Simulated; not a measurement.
Crystal: SiO2.

```
Si O
1.0
     4.91656    0.00000    0.00000
    -2.45828    4.25786    0.00000
     0.00000    0.00000    5.43163
Si O
3 6
Direct
  0.46880 0.00000 0.66667
  0.53120 0.53120 0.00000
  0.00000 0.46880 0.33333
  0.73144 0.14454 0.45218
  0.85546 0.58690 0.11885
  0.41310 0.26856 0.78551
  0.26856 0.41310 0.21449
  0.58690 0.85546 0.88115
  0.14454 0.73144 0.54782
```

The cell comes from a database or a generator and needn't be the stable form of this composition.

- Program: an electronic-structure code
- Task: relaxation of cell and atoms
- Functional: PBE
- Potentials or basis: built-in PAW
- Cutoff: 420 eV (not typed: the program's choice for these potentials)
- k mesh: 5 × 5 × 4
- Occupations: fermi-dirac, width 0.05 eV
- Spin: no spin polarisation

At the start: volume 12.63 Å³/atom.

How do energy, volume and symmetry change on relaxing?

It ends after 10 steps and the volume is 13.36 Å³/atom (+5.7 %); space group P3_221 (No. 154, to 0.05 Å).

Step by step:
```tsv
step	energy change (eV)	largest force (eV/Å)	volume (Å³)
1	0.0000	0.2841	113.71
2	-0.0352	0.1413	115.51
3	-0.0440	0.0398	117.53
4	-0.0438	0.0397	118.41
5	-0.0428	0.0179	118.94
6	-0.0429	0.0011	118.95
7	-0.0686	0.0008	118.95
8	-0.0665	0.0044	119.90
9	-0.0654	0.0009	120.22
10	-0.0701	0.0010	120.22
```

Final structure:
```yaml
crystal:
  lattice:
    - [5.01985, 0.00000, 0.00000]
    - [-2.50992, 4.34732, 0.00000]
    - [0.00000, 0.00000, 5.50905]
  atoms:
    - { symbol: Si, position: [0.47646, 0.00000, 0.66667] }
    - { symbol: Si, position: [0.52354, 0.52354, 0.00000] }
    - { symbol: Si, position: [0.00000, 0.47646, 0.33333] }
    - { symbol: O, position: [0.74414, 0.15860, 0.46117] }
    - { symbol: O, position: [0.84140, 0.58554, 0.12784] }
    - { symbol: O, position: [0.41446, 0.25586, 0.79451] }
    - { symbol: O, position: [0.25586, 0.41446, 0.20549] }
    - { symbol: O, position: [0.58554, 0.84140, 0.87216] }
    - { symbol: O, position: [0.15860, 0.74414, 0.53883] }
```

Caveat: the plane-wave basis is chosen anew once the cell has moved, so the energies of steps on either side of that aren't comparable; the pressure holds a Pulay correction of +0.6 GPa for the finite cutoff.

The PBE cell relaxation behind this (9 atoms in its input) took 12 s (wall time) on 4 threads of Intel Xeon at 2.6 GHz (Ice Lake), with a peak memory of 0.48 GiB. Launch command: `dft run input.yaml --threads 4 --pin off --max-ram 11264MiB --backend cpu --events-out ev --progress --plain --runs-dir out`. The host was shared, so the time is rough. The program was a development build.
